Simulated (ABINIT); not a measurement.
A calculation with ABINIT 10.8.3 (patched build) of HoHg (ASE script, structure from a P1 CIF):

Contents of run.py:

```python
import json, os
import numpy as np
from ase.units import GPa
from ase.calculators.abinit import Abinit, AbinitProfile
from ase.io import read

atoms = read('HoHg.cif')
atoms.set_initial_magnetic_moments([0.0, 4.0])

profile = AbinitProfile(command='abinit', pp_paths=[os.path.abspath('pseudos')])
params = dict(
    pps='pawxml', xc='PBE',
    ecut=544.2277,
    pawecutdg=1088.4554,
    kptopt=1,
    ngkpt=[7, 7, 7],
    nshiftk=1,
    shiftk=[0.0, 0.0, 0.0],
    ixc=11,
    nband=25,
    occopt=3,
    tsmear=0.05,
    nstep=100,
    tolvrs=1e-09,
    prtwf=0,
    prtden=0,
)

atoms.calc = Abinit(profile=profile, directory='run', **params)
energy = atoms.get_potential_energy()
forces = atoms.get_forces()
stress = atoms.get_stress()
print(f'energy {energy:.6f} eV')
print('forces (eV/A)')
print(np.round(forces, 5))
print('stress (GPa, Voigt, tension positive)', np.round(stress / GPa, 4))
json.dump(dict(energy=energy, forces=forces.tolist(), stress=stress.tolist(), cell=atoms.cell.tolist(), frac=atoms.get_scaled_positions(wrap=False).tolist()), open('results.json', 'w'))
```

File HoHg.cif:

```cif
data_HoHg
_cell_length_a 3.64600000
_cell_length_b 3.64600000
_cell_length_c 3.64600000
_cell_angle_alpha 90.00000000
_cell_angle_beta 90.00000000
_cell_angle_gamma 90.00000000
_space_group_name_H-M_alt 'P1'
_space_group_name_Hall 'P 1'
_space_group_IT_number 1
loop_
_space_group_symop_operation_xyz
'x,y,z'
loop_
_atom_site_label
_atom_site_type_symbol
_atom_site_symmetry_multiplicity
_atom_site_Wyckoff_symbol
_atom_site_fract_x
_atom_site_fract_y
_atom_site_fract_z
_atom_site_occupancy
Hg1 Hg 1 a 0.0000000000 0.0000000000 0.0000000000 1
Ho1 Ho 1 a 0.5000000000 0.5000000000 0.5000000000 1
```

Potentials or basis: JTH PAW PBE v2.0.

Run with:

```sh
$ python run.py
```

Task: Write the same calculation in another form: native input, structure from a POSCAR.

Result: As run:

The input run.abi:

```
pp_dirpath "./"
pseudos "Hg.GGA_PBE-JTH.xml, Ho.GGA_PBE-JTH.xml"

structure "poscar:POSCAR"
natom 2

ecut 20.0
pawecutdg 40.0

kptopt 1
ngkpt 7 7 7
nshiftk 1
shiftk 0.0 0.0 0.0

ixc 11

nband 25
occopt 3
tsmear 0.05 eV

nsppol 2
spinat
     0.0000000000     0.0000000000     0.0000000000
     0.0000000000     0.0000000000     4.0000000000

nstep 100
tolvrs 1.0e-9

iomode 3
prtwf 0
prtden 0
prteig 0
prtebands 0
enunit 2
```

POSCAR

```
HoHg
1.0
    3.6460000000      0.0000000000      0.0000000000
    0.0000000000      3.6460000000      0.0000000000
    0.0000000000      0.0000000000      3.6460000000
Hg Ho
1 1
Direct
    0.0000000000      0.0000000000      0.0000000000  Hg
    0.5000000000      0.5000000000      0.5000000000  Ho
```

Potentials or basis: JTH PAW PBE v2.0.

Launch:

```sh
$ abinit run.abi > log 2>&1
```

Both were run:

|  | ASE script, structure from a P1 CIF | native input, structure from a POSCAR |
| --- | --- | --- |
| Pressure | 6.5 GPa | 6.7 GPa |
| Band gap on the k mesh | none (metal or under the smearing width) | none (metal or under the smearing width) |
| Net moment | 0.13 μB per cell | 0.15 μB per cell |
| Site moments | Hg +0.00; Ho +0.11 μB | Hg -0.01; Ho +0.17 μB |
| Valence electrons inside the program's atomic spheres | Hg 10.05; Ho 18.74 | Hg 10.05; Ho 18.75 |

The two forms don't agree: their energies differ by 144 meV/atom, so a default or the state reached differs between them.

Caveat: the magnetic or orbital state may not be the lowest; the moment fell far below its start of 4 μB, so a state of higher moment may lie lower in energy; without U or exact exchange the f levels are misplaced, which can close gaps and shift moments and volumes.

Run times: of two timed runs behind this (PBE single point; inputs of 2 atoms), the shorter took 3 min of wall time and the longer 3.4 min, on one thread of Arm Neoverse V1. The hosts were shared with other jobs.
